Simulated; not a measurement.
**BaAlSi: what symmetry allows forces and stress to be**

```yaml
crystal:
  lattice:
    - [4.36486, 0.00000, 0.00000]
    - [-2.18243, 3.78008, 0.00000]
    - [0.00000, 0.00000, 4.98176]
  atoms:
    - { symbol: Ba, position: [0.00000, 0.00000, 0.95943] }
    - { symbol: Al, position: [0.66667, 0.33333, 0.51909] }
    - { symbol: Si, position: [0.33333, 0.66667, 0.52148] }
```

Theory: DFT PBE, scalar-relativistic, plane waves, PAW.

Settings: cutoff 420 eV, Γ-centred mesh 12×12×8 on the computed 3-atom cell, Gaussian smearing of 0.10 eV; no spin polarisation.

This distorted cell has space group P3m1, with 6 operations.

Task: Without a calculation: in which directions can each atom feel a force?

Result: A force must be left unchanged by every operation that keeps its atom in place, so it lies in the space that those operations leave fixed. Atoms that the group maps onto each other feel forces of one size.
| atom | site symmetry | operations at the site | equivalent to atom | allowed force (Cartesian) |
| --- | --- | --- | --- | --- |
| Ba1 | 3m. | 6 | 1 | along (0.00, 0.00, 1.00) |
| Al2 | 3m. | 6 | 2 | along (0.00, 0.00, 1.00) |
| Si3 | 3m. | 6 | 3 | along (0.00, 0.00, 1.00) |

That leaves 3 independent force components of 9, tied by 1 condition that the forces sum to zero, so 2 remain. A relaxation in this cell that keeps the symmetry moves the atoms in these directions alone.

Task: And the stress tensor?

Result: It must be invariant under the point group, which leaves 2 independent components: yz, xz, xy vanish; xx = yy.

Task: Do the computed values obey this?

Result: Yes. Forces (eV/Å):
```
Ba1  0.000  0.000  1.085
Al2  0.000  0.000 -0.578
Si3  0.000  0.000 -0.506
```

Stress (GPa, compression positive, xx yy zz yz xz xy): 0.28 0.28 2.93 0.00 0.00 0.00. The program imposes the same operations on density, forces and stress, so this confirms the analysis and is no independent test of the calculation.

Timing: the PBE single point behind this (3 atoms in its input) took 30 s of wall time on one thread (processor not recorded). The program was a development build.
